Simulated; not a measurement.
Simulated. Plane-wave DFT: an element X is put into a periodic supercell of the crystal below and the atoms relax. X is one of the candidates, and is told by the neutral defect's formation energy over the elements (uncorrected), its moments where the run had spin, and its relaxed neighbours, eight at most.

```
cell
1.0
     0.0000    2.8166    2.8166
     2.8166    0.0000    2.8166
     2.8166    2.8166    0.0000
Zn Se
1 1
Direct
  0.0000 0.0000 0.0000
  0.7500 0.7500 0.7500
```

| quantity | value |
| --- | --- |
| host atoms in supercell | 32 |
| functional | PBEsol |
| wave cutoff | 420 eV |
| k mesh | 2, 2, 2 |
| k shift | 0.5, 0.5, 0.5 mesh steps |
| gaussian smearing | 0.02 eV |
| start displacement | 0 angstrom |
| electrons started on | no chosen atoms |
| candidate elements | N, P, Cu, Br, Zr, Ba |
| found formation energy | -0.647 eV |
| found largest move from host sites | 0.523 angstrom |

```json
{"supercell vector": "A", "supercell times a (host cell vectors)": "-1", "supercell times b (host cell vectors)": "3", "supercell times c (host cell vectors)": "-1"}
{"supercell vector": "B", "supercell times a (host cell vectors)": "3", "supercell times b (host cell vectors)": "-1", "supercell times c (host cell vectors)": "-1"}
{"supercell vector": "C", "supercell times a (host cell vectors)": "-1", "supercell times b (host cell vectors)": "-1", "supercell times c (host cell vectors)": "-1"}
```

```tsv
change element	change kind	change place a (host cell vectors)	change place b (host cell vectors)	change place c (host cell vectors)
X	on Zn	2	0	-1
```

```json
{"found neighbour element": "Se", "found neighbour distance (angstrom)": "2.962"}
{"found neighbour element": "Se", "found neighbour distance (angstrom)": "2.962"}
{"found neighbour element": "Se", "found neighbour distance (angstrom)": "2.962"}
{"found neighbour element": "Se", "found neighbour distance (angstrom)": "2.962"}
```

Q: Which element is X?

A: Ba.

Caveats: the atoms kept the symmetry of the start, so a distorted state could lie lower; the supercell is small.

Run times: 4 timed runs behind this (inputs of 2 to 32 atoms) took 1.4 to 97 s of wall time each, on 8 threads of Arm Neoverse V1. Of these: PBEsol cell relaxation (2 atoms), 2.8 s; PBEsol single point (32 atoms), 15 s; PBEsol relaxation (32 atoms), 97 s. Launch command: `dft run input.yaml --threads 8 --pin off --max-ram 16384MiB --backend cpu --events-out ev --progress --plain --runs-dir out`. The times give a sense of scale, and aren't a controlled comparison. The machines were shared, and the program was a development build.
